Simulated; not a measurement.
**Al3Ni2: moving one atom along a line**

Aim: for Al3Ni2, measure how stiffly atom 2 (Al) is held.

Method: DFT PBEsol, scalar-relativistic, plane waves, PAW.

1 further run of the same task is left out (set aside as unsound or not needed).

### 1 The starting structure

It takes space group P-3m1 (No. 164, trigonal). The conventional cell has a = 4.003 Å, b = 4.003 Å, c = 4.859 Å, α = 90.00°, β = 90.00°, γ = 120.00°. Al (site symmetry -3m) has 6 Ni at 2.42 Å as nearest neighbours. Around Al (site symmetry 3m) lie 5 Ni at 2.42 to 2.52 Å and 3 Al at 2.72 Å. Ni (site symmetry 3m) is surrounded by 8 Al at 2.42 to 2.52 Å and 3 Ni at 2.71 Å.

Structure file:

```
Al Ni
1.0
     4.00314    0.00000    0.00000
    -2.00157    3.46682    0.00000
     0.00000    0.00000    4.85946
Al Ni
3 2
Direct
  0.00000 0.00000 0.00000
  0.33333 0.66667 0.64778
  0.66667 0.33333 0.35222
  0.33333 0.66667 0.14557
  0.66667 0.33333 0.85443
```

It goes back to an entry of the Materials Project, which need not be the stable form.

This cell was relaxed beforehand with the same method: volume 13.49 Å³/atom, gap on the mesh none (metal).

### 2 Zero of energy

The reference gives a free energy of -13186.6991 eV, pressure 0.02 GPa, largest force 0.008 eV/Å and gap on the mesh none (metal). It was computed beforehand with the settings of the runs below.

### 3 Setting up moving one atom along a line

Atom 2 (Al) is moved by x along the Cartesian unit vector (0.000, 0.000, 1.000); the cell and all other atoms stay fixed. Forces below are components along that vector, summed over the moved atoms. In a periodic cell its images move with it.

### 4 Point x = -0.100 Å

input.yaml reads:

```yaml
crystal:
  lattice:
    - [4.0031396383, 0.0, 0.0]
    - [-2.0015698192, 3.4668206217, 0.0]
    - [0.0, 0.0, 4.8594646093]
  atoms:
    - { symbol: Al, position: [0.0, 0.0, 0.0] }
    - { symbol: Al, position: [0.3333333333, 0.6666666667, 0.6272045071] }
    - { symbol: Al, position: [0.6666666667, 0.3333333333, 0.3522170942] }
    - { symbol: Ni, position: [0.3333333333, 0.6666666667, 0.1455709071] }
    - { symbol: Ni, position: [0.6666666667, 0.3333333333, 0.8544290929] }
basis:
  ecutwfc: 420
kpoints:
  mp_grid: { grid: [12, 12, 10] }
hamiltonian:
  xc: pbesol
scf:
  occupations: { method: gaussian, width: 0.15 }
output:
  forces: true
  stress: true
  eigenvalues: true
```

Run with:

```sh
dft run input.yaml --threads 1 --pin off --max-ram 2560MiB --backend cpu --events-out ev --progress --plain --runs-dir out
```

The log of the run (excerpt; [...] marks lines left out):

```text
Warning: RAYON_NUM_THREADS=1 ignored (pool sized by the plan → 1); use --threads N
[...]
Pseudopotentials: kind: paw
Pseudopotential: Al, paw, valence charge 3, recommended cutoff 420 eV (normal), Al.paw
Pseudopotential: Ni, paw, valence charge 18, recommended cutoff 420 eV (normal), Ni.paw
Functional definition: PBEsol
[...]
Crystal: 5 atoms, lattice volume = 67.440 Å³
Basis set: ecut = 420 eV, 1325 PW (Γ), exchange–correlation on 54×54×72 points (8 copies of the dense FFT grid, shifted against one another)
Bands: 28, of which v1, the nominal top of the filled ones, is band 23 counted from 1 (22 counted from 0)
Symmetry: 6 space group operations
Space group: P3m1 (ITA 156), of the structure as read, at distance tolerance 4.1e-5 Å
k-points: 162 of 1440 (time reversal used)
[...]
SCF iter   1: F=—  HF=-13186.654820 eV  |F-HF|=—  |Δ(HF+E_count)|=         —  Δρ=1.42e-2  dr2=7.66e-2  ethr=1.77e-3  ⟨swp⟩=6.1  Hψ=20315  notcnv=0
[...]
SCF iter   7: F=-13186.642656 eV  HF=-13186.642656 eV  |F-HF|=5.99e-8  |Δ(HF+E_count)|=   1.73e-8  Δρ=1.11e-5  dr2=6.82e-8  ethr=2.22e-10  ⟨swp⟩=7.5  Hψ=21616  notcnv=0
[...]
SCF converged after 7 iterations
Free energy (F): -13186.642656 eV
[...]
E sigma→0 (E₀):  -13186.634829 eV
Entropy (-TS):   -0.015655 eV (-3.131 meV/atom)
Fermi energy:    11.292256 eV
[...]
--- Forces (eV/Å), atoms counted from 1 ---
  atom   1  Al    -0.00000000     0.00000000    -0.12737579
  atom   2  Al     0.00000000    -0.00000000     1.14242926
  atom   3  Al     0.00000000     0.00000000    -0.23989307
  atom   4  Ni    -0.00000000     0.00000000    -0.57483105
  atom   5  Ni    -0.00000000    -0.00000000    -0.20031997
[...]
--- Stress (GPa, compression-positive) ---
       -0.008692       0.000000       0.000000
       -0.000000      -0.008692      -0.000000
        0.000000      -0.000000       0.049557
  P = ⅓ Tr σ = 0.0107 GPa (0.107 kbar)
--- Band table (eV; the first three rows and the last of 162) ---
  k-point 0: bands = ["-91.8087", "-91.7480", "-52.3909", "-52.3440", "-52.3440", "-52.3318", "-52.2782", "-52.2782", "0.7217", "6.1244", "6.3782", "7.7490", "7.7490", "8.3329", "8.3329", "9.1646", "9.1646", "9.4589", "9.6172", "9.6172", "10.0436", "12.5072", "12.5072", "14.4576", [...]
[...]
```

Wall time 22 s (1 thread of Arm Neoverse V2, shared host); peak memory 0.47 GiB.

### 5 x = 0.080 Å

Edit input.yaml of step 4 so:

```diff
@@ -7,3 +7,3 @@
     - { symbol: Al, position: [0.0, 0.0, 0.0] }
-    - { symbol: Al, position: [0.3333333333, 0.6666666667, 0.6272045071] }
+    - { symbol: Al, position: [0.3333333333, 0.6666666667, 0.6642456247] }
     - { symbol: Al, position: [0.6666666667, 0.3333333333, 0.3522170942] }
```

Run with:

```sh
dft run input.yaml --threads 1 --pin off --max-ram 2560MiB --backend cpu --events-out ev --progress --plain --runs-dir out
```

The log of the run (excerpt; [...] marks lines left out):

```text
Warning: RAYON_NUM_THREADS=1 ignored (pool sized by the plan → 1); use --threads N
[...]
[... 4 set-up lines as earlier in the session ...]
[...]
Crystal: 5 atoms, lattice volume = 67.440 Å³
Basis set: ecut = 420 eV, 1325 PW (Γ), exchange–correlation on 54×54×72 points (8 copies of the dense FFT grid, shifted against one another)
Bands: 28, of which v1, the nominal top of the filled ones, is band 23 counted from 1 (22 counted from 0)
[... 2 set-up lines as earlier in the session ...]
k-points: 162 of 1440 (time reversal used)
[...]
SCF iter   1: F=—  HF=-13186.673375 eV  |F-HF|=—  |Δ(HF+E_count)|=         —  Δρ=1.41e-2  dr2=7.58e-2  ethr=1.77e-3  ⟨swp⟩=6.0  Hψ=20289  notcnv=0
[...]
SCF iter   8: F=-13186.661632 eV  HF=-13186.661632 eV  |F-HF|=4.92e-9  |Δ(HF+E_count)|=   5.44e-9  Δρ=4.69e-6  dr2=1.12e-8  ethr=2.22e-10  ⟨swp⟩=4.0  Hψ=15888  notcnv=0
[...]
SCF converged after 8 iterations
Free energy (F): -13186.661632 eV
[...]
E sigma→0 (E₀):  -13186.653943 eV
Entropy (-TS):   -0.015378 eV (-3.076 meV/atom)
Fermi energy:    11.282328 eV
[...]
--- Forces (eV/Å), atoms counted from 1 ---
  atom   1  Al     0.00000000    -0.00000000     0.11157363
  atom   2  Al    -0.00000000    -0.00000000    -0.93357028
  atom   3  Al     0.00000000     0.00000000     0.19929864
  atom   4  Ni     0.00000000     0.00000000     0.47358107
  atom   5  Ni    -0.00000000    -0.00000000     0.14911042
[...]
--- Stress (GPa, compression-positive) ---
        0.335045      -0.000000       0.000000
       -0.000000       0.335045      -0.000000
        0.000000      -0.000000       1.019614
  P = ⅓ Tr σ = 0.5632 GPa (5.632 kbar)
--- Band table (eV; the first three rows and the last of 162) ---
[... band rows left out ...]
[...]
```

It took 26 s on 1 thread of Arm Neoverse V2, shared host; peak memory 0.47 GiB.

### 6 x = -0.060 Å

Edit input.yaml of step 5 so:

```diff
@@ -7,3 +7,3 @@
     - { symbol: Al, position: [0.0, 0.0, 0.0] }
-    - { symbol: Al, position: [0.3333333333, 0.6666666667, 0.6642456247] }
+    - { symbol: Al, position: [0.3333333333, 0.6666666667, 0.6354358666] }
     - { symbol: Al, position: [0.6666666667, 0.3333333333, 0.3522170942] }
```

Run with:

```sh
dft run input.yaml --threads 1 --pin off --max-ram 2560MiB --backend cpu --events-out ev --progress --plain --runs-dir out
```

The log of the run (excerpt; [...] marks lines left out):

```text
[...]
SCF converged after 7 iterations
Free energy (F): -13186.679034 eV
[...]
E sigma→0 (E₀):  -13186.671212 eV
Entropy (-TS):   -0.015644 eV (-3.129 meV/atom)
Fermi energy:    11.290898 eV
[...]
--- Forces (eV/Å), atoms counted from 1 ---
  atom   1  Al    -0.00000000     0.00000000    -0.07808060
  atom   2  Al    -0.00000000    -0.00000000     0.67797912
  atom   3  Al     0.00000000     0.00000000    -0.13987557
  atom   4  Ni    -0.00000000     0.00000000    -0.33587676
  atom   5  Ni    -0.00000000    -0.00000000    -0.12414482
[...]
--- Stress (GPa, compression-positive) ---
       -0.050127      -0.000000       0.000000
       -0.000000      -0.050127      -0.000000
        0.000000      -0.000000      -0.132431
  P = ⅓ Tr σ = -0.0776 GPa (-0.776 kbar)
--- Band table (eV; the first three rows and the last of 162) ---
  k-point 0: bands = ["-91.7996", "-91.7644", "-52.3789", "-52.3441", "-52.3377", "-52.3377", "-52.2956", "-52.2956", "0.7156", "6.0942", "6.4010", "7.7316", "7.7316", "8.3120", "8.3120", "9.1701", "9.1701", "9.4959", "9.6184", "9.6184", "10.0281", "12.5247", "12.5247", "14.4562", [...]
[...]
```

It took 23 s on 1 thread of Arm Neoverse V2, shared host; peak memory 0.47 GiB.

### 7 x = 0.040 Å

Edit input.yaml of step 6 so:

```diff
@@ -7,3 +7,3 @@
     - { symbol: Al, position: [0.0, 0.0, 0.0] }
-    - { symbol: Al, position: [0.3333333333, 0.6666666667, 0.6354358666] }
+    - { symbol: Al, position: [0.3333333333, 0.6666666667, 0.6560142653] }
     - { symbol: Al, position: [0.6666666667, 0.3333333333, 0.3522170942] }
```

Run with:

```sh
dft run input.yaml --threads 1 --pin off --max-ram 2560MiB --backend cpu --events-out ev --progress --plain --runs-dir out
```

The log of the run (excerpt; [...] marks lines left out):

```text
Warning: RAYON_NUM_THREADS=1 ignored (pool sized by the plan → 1); use --threads N
[...]
[... 4 set-up lines as earlier in the session ...]
[...]
Crystal: 5 atoms, lattice volume = 67.440 Å³
Basis set: ecut = 420 eV, 1325 PW (Γ), exchange–correlation on 54×54×72 points (8 copies of the dense FFT grid, shifted against one another)
Bands: 28, of which v1, the nominal top of the filled ones, is band 23 counted from 1 (22 counted from 0)
[... 2 set-up lines as earlier in the session ...]
k-points: 162 of 1440 (time reversal used)
[...]
SCF iter   1: F=—  HF=-13186.701469 eV  |F-HF|=—  |Δ(HF+E_count)|=         —  Δρ=1.41e-2  dr2=7.61e-2  ethr=1.77e-3  ⟨swp⟩=6.0  Hψ=20269  notcnv=0
[...]
SCF iter   7: F=-13186.689610 eV  HF=-13186.689610 eV  |F-HF|=4.65e-8  |Δ(HF+E_count)|=   7.78e-9  Δρ=9.81e-6  dr2=5.99e-8  ethr=2.22e-10  ⟨swp⟩=7.5  Hψ=21462  notcnv=0
[...]
SCF converged after 7 iterations
Free energy (F): -13186.689610 eV
[...]
E sigma→0 (E₀):  -13186.681860 eV
Entropy (-TS):   -0.015501 eV (-3.100 meV/atom)
Fermi energy:    11.285254 eV
[...]
--- Forces (eV/Å), atoms counted from 1 ---
  atom   1  Al     0.00000000    -0.00000000     0.05476456
  atom   2  Al    -0.00000000    -0.00000000    -0.46712908
  atom   3  Al     0.00000000     0.00000000     0.10493748
  atom   4  Ni    -0.00000000     0.00000000     0.23641473
  atom   5  Ni    -0.00000000    -0.00000000     0.07100998
[...]
--- Stress (GPa, compression-positive) ---
        0.140689      -0.000000       0.000000
       -0.000000       0.140689      -0.000000
        0.000000      -0.000000       0.408733
  P = ⅓ Tr σ = 0.2300 GPa (2.300 kbar)
--- Band table (eV; the first three rows and the last of 162) ---
[... band rows left out ...]
[...]
```

It took 22 s on 1 thread of Arm Neoverse V2, shared host; peak memory 0.47 GiB.

### 8 x = -0.020 Å

Edit input.yaml of step 7 so:

```diff
@@ -7,3 +7,3 @@
     - { symbol: Al, position: [0.0, 0.0, 0.0] }
-    - { symbol: Al, position: [0.3333333333, 0.6666666667, 0.6560142653] }
+    - { symbol: Al, position: [0.3333333333, 0.6666666667, 0.6436672261] }
     - { symbol: Al, position: [0.6666666667, 0.3333333333, 0.3522170942] }
```

Run with:

```sh
dft run input.yaml --threads 1 --pin off --max-ram 2560MiB --backend cpu --events-out ev --progress --plain --runs-dir out
```

The log of the run (excerpt; [...] marks lines left out):

```text
[...]
SCF converged after 7 iterations
Free energy (F): -13186.696983 eV
[...]
E sigma→0 (E₀):  -13186.689178 eV
Entropy (-TS):   -0.015611 eV (-3.122 meV/atom)
Fermi energy:    11.288970 eV
[...]
--- Forces (eV/Å), atoms counted from 1 ---
  atom   1  Al    -0.00000000     0.00000000    -0.02657684
  atom   2  Al    -0.00000000    -0.00000000     0.22004509
  atom   3  Al     0.00000000     0.00000000    -0.04075946
  atom   4  Ni     0.00000000     0.00000000    -0.10615694
  atom   5  Ni     0.00000000    -0.00000000    -0.04655373
[...]
--- Stress (GPa, compression-positive) ---
       -0.024217      -0.000000       0.000000
       -0.000000      -0.024217      -0.000000
        0.000000      -0.000000      -0.084979
  P = ⅓ Tr σ = -0.0445 GPa (-0.445 kbar)
--- Band table (eV; the first three rows and the last of 162) ---
  k-point 0: bands = ["-91.7929", "-91.7807", "-52.3722", "-52.3546", "-52.3355", "-52.3355", "-52.3109", "-52.3109", "0.7075", "6.0631", "6.4261", "7.7108", "7.7108", "8.2891", "8.2891", "9.1736", "9.1736", "9.5302", "9.6183", "9.6183", "10.0086", "12.5406", "12.5406", "14.4528", [...]
[...]
```

Wall time 23 s (1 thread of Arm Neoverse V2, shared host); peak memory 0.47 GiB.

### 9 At x = 0.100 Å

Edit input.yaml of step 8 so:

```diff
@@ -7,3 +7,3 @@
     - { symbol: Al, position: [0.0, 0.0, 0.0] }
-    - { symbol: Al, position: [0.3333333333, 0.6666666667, 0.6436672261] }
+    - { symbol: Al, position: [0.3333333333, 0.6666666667, 0.6683613045] }
     - { symbol: Al, position: [0.6666666667, 0.3333333333, 0.3522170942] }
```

Run with:

```sh
dft run input.yaml --threads 1 --pin off --max-ram 2560MiB --backend cpu --events-out ev --progress --plain --runs-dir out
```

The log of the run (excerpt; [...] marks lines left out):

```text
Warning: RAYON_NUM_THREADS=1 ignored (pool sized by the plan → 1); use --threads N
[...]
[... 4 set-up lines as earlier in the session ...]
[...]
Crystal: 5 atoms, lattice volume = 67.440 Å³
Basis set: ecut = 420 eV, 1325 PW (Γ), exchange–correlation on 54×54×72 points (8 copies of the dense FFT grid, shifted against one another)
Bands: 28, of which v1, the nominal top of the filled ones, is band 23 counted from 1 (22 counted from 0)
[... 2 set-up lines as earlier in the session ...]
k-points: 162 of 1440 (time reversal used)
[...]
SCF iter   1: F=—  HF=-13186.652286 eV  |F-HF|=—  |Δ(HF+E_count)|=         —  Δρ=1.41e-2  dr2=7.55e-2  ethr=1.77e-3  ⟨swp⟩=6.0  Hψ=20321  notcnv=0
[...]
SCF iter   8: F=-13186.640588 eV  HF=-13186.640588 eV  |F-HF|=4.86e-9  |Δ(HF+E_count)|=   6.92e-9  Δρ=4.77e-6  dr2=1.15e-8  ethr=2.22e-10  ⟨swp⟩=4.1  Hψ=16075  notcnv=0
[...]
SCF converged after 8 iterations
Free energy (F): -13186.640588 eV
[...]
E sigma→0 (E₀):  -13186.632937 eV
Entropy (-TS):   -0.015302 eV (-3.060 meV/atom)
Fermi energy:    11.280811 eV
[...]
--- Forces (eV/Å), atoms counted from 1 ---
  atom   1  Al     0.00000000    -0.00000000     0.14071012
  atom   2  Al    -0.00000000    -0.00000000    -1.17145226
  atom   3  Al     0.00000000     0.00000000     0.24548231
  atom   4  Ni     0.00000000     0.00000000     0.59746025
  atom   5  Ni    -0.00000000    -0.00000000     0.18779167
[...]
--- Stress (GPa, compression-positive) ---
        0.456910      -0.000000       0.000000
       -0.000000       0.456910      -0.000000
        0.000000      -0.000000       1.410463
  P = ⅓ Tr σ = 0.7748 GPa (7.748 kbar)
--- Band table (eV; the first three rows and the last of 162) ---
[... band rows left out ...]
[...]
```

Wall time 29 s (1 thread of Arm Neoverse V2, shared host); peak memory 0.47 GiB.

### 10 At x = -0.080 Å

Edit input.yaml of step 9 so:

```diff
@@ -7,3 +7,3 @@
     - { symbol: Al, position: [0.0, 0.0, 0.0] }
-    - { symbol: Al, position: [0.3333333333, 0.6666666667, 0.6683613045] }
+    - { symbol: Al, position: [0.3333333333, 0.6666666667, 0.6313201869] }
     - { symbol: Al, position: [0.6666666667, 0.3333333333, 0.3522170942] }
@@ -23 +23,5 @@
   eigenvalues: true
+  write_density: true
+  write_potential: true
+  elf: true
+  volumetric_format: npy
```

Run with:

```sh
dft run input.yaml --threads 1 --pin off --max-ram 2560MiB --backend cpu --events-out ev --progress --plain --runs-dir out
```

The log of the run (excerpt; [...] marks lines left out):

```text
[...]
SCF converged after 7 iterations
Free energy (F): -13186.663167 eV
[...]
E sigma→0 (E₀):  -13186.655341 eV
Entropy (-TS):   -0.015652 eV (-3.130 meV/atom)
Fermi energy:    11.291653 eV
[...]
--- Forces (eV/Å), atoms counted from 1 ---
  atom   1  Al    -0.00000000     0.00000000    -0.10300296
  atom   2  Al     0.00000000    -0.00000000     0.90902435
  atom   3  Al     0.00000000     0.00000000    -0.18981117
  atom   4  Ni    -0.00000000     0.00000000    -0.45375538
  atom   5  Ni    -0.00000000    -0.00000000    -0.16244941
[...]
--- Stress (GPa, compression-positive) ---
       -0.037810      -0.000000       0.000000
       -0.000000      -0.037810      -0.000000
        0.000000      -0.000000      -0.070465
  P = ⅓ Tr σ = -0.0487 GPa (-0.487 kbar)
--- Band table (eV; the first three rows and the last of 162) ---
  k-point 0: bands = ["-91.8039", "-91.7562", "-52.3844", "-52.3405", "-52.3405", "-52.3380", "-52.2870", "-52.2870", "0.7189", "6.1095", "6.3892", "7.7407", "7.7407", "8.3228", "8.3228", "9.1676", "9.1676", "9.4777", "9.6179", "9.6179", "10.0363", "12.5161", "12.5161", "14.4572", [...]
[...]
```

Wall time 33 s (1 thread of Arm Neoverse V2, shared host); peak memory 0.46 GiB.

Density in a lattice plane of the grid's cell (edges 4.00 and 4.86 Å, at 0.333 of the third edge), which holds Al and Ni.

Ten even steps from ' ' (0.06 e/Å³) to '@' (50.78 e/Å³):
```
                        ..::....        
                      ..==****--..      
                      ::**@@%%==..      
                      ..--++++::        
                        ......          
                                        
                                        
                                        
                                        
                                        
                                        
                                        
                                        
                                        
                                        
                                        
                                        
                                        
                                        
                                        
```
Columns run along the first of these edges and rows up along the second, over one cell in 20 and 20 even steps from the bottom left corner. Atoms in the plane (fractional): Al at (0.67, 0.35), Ni at (0.67, 0.85).

ELF in the same plane.

Ten even steps from ' ' (0.03) to '@' (0.68):
```
**############++==::::--==++++==--::::==
**##########**++--::--==**%%%%**==::::--
++##########**++--::--++%%@@@@##==--::--
**##########**++--::--==**%%##++==--::==
**############**==--::--========--::--++
####********##**++==--::------::::--==**
##**++==++++**####**++==--------==++**##
##**======++**##%%%%%%##########%%%%%%##
##**++====++**##%%@@@@@@@@@@@@@@@@@@%%%%
##**++++++++**##%%%%%%##******##%%%%%%%%
##****++++****######++::..    ..--**####
##**********######**::    ..      ==####
##****++++****####++::    ....    --####
##**++++++++**####**--          ..==##%%
**++++++++++**######**--      ..==##%%##
**++++====++++**##%%##**++====++##%%%%##
**++++++++++++**######################**
**++++++++++**********++++++++++++******
******************==--------------==++**
**############**++--::::------::::::--++
```
Columns run along the first of these edges and rows up along the second, over one cell in 20 and 20 even steps from the bottom left corner. Atoms in the plane (fractional): Al at (0.67, 0.35), Ni at (0.67, 0.85).

Both are smooth fields of the valence electrons: close to the nuclei they are not physical.

The highest ELF values outside the cores: 0.71 on the Al–Al line, 1.2 Å from Al; 0.68 on the Al–Ni line, 1.0 Å from Al; 0.58 beside Al, off the lines to its neighbours, 1.1 Å from Al.

### 11 The scan collected

Collected from the runs (energy zero: the undisturbed cell):

| x (Å) | ΔE (meV/cell) | force on the moved atoms (eV/Å) | pressure (GPa) |
| --- | --- | --- | --- |
| -0.100 | 56.4 | 1.142 | 0.0 |
| -0.080 | 35.9 | 0.909 | 0.0 |
| -0.060 | 20.1 | 0.678 | -0.1 |
| -0.020 | 2.1 | 0.220 | 0.0 |
| 0.000 | 0.0 | -0.008 | 0.0 |
| 0.040 | 9.5 | -0.467 | 0.2 |
| 0.080 | 37.5 | -0.934 | 0.6 |
| 0.100 | 58.5 | -1.171 | 0.8 |

### 12 Summary of results

```
                                                        quantity        value
force constant along x, from the points at -0.020, 0 and 0.040 Å  11.43 eV/Å²
```

**Reading.** The restoring force grows by 11.43 eV/Å per Å near the site; for the mass of Al against a rigid frame that is a vibration of about 339 cm⁻¹. The undisturbed cell stays the lowest of the sampled points. Spin polarisation is off in the runs that give these values; a magnetic solution could lie lower.
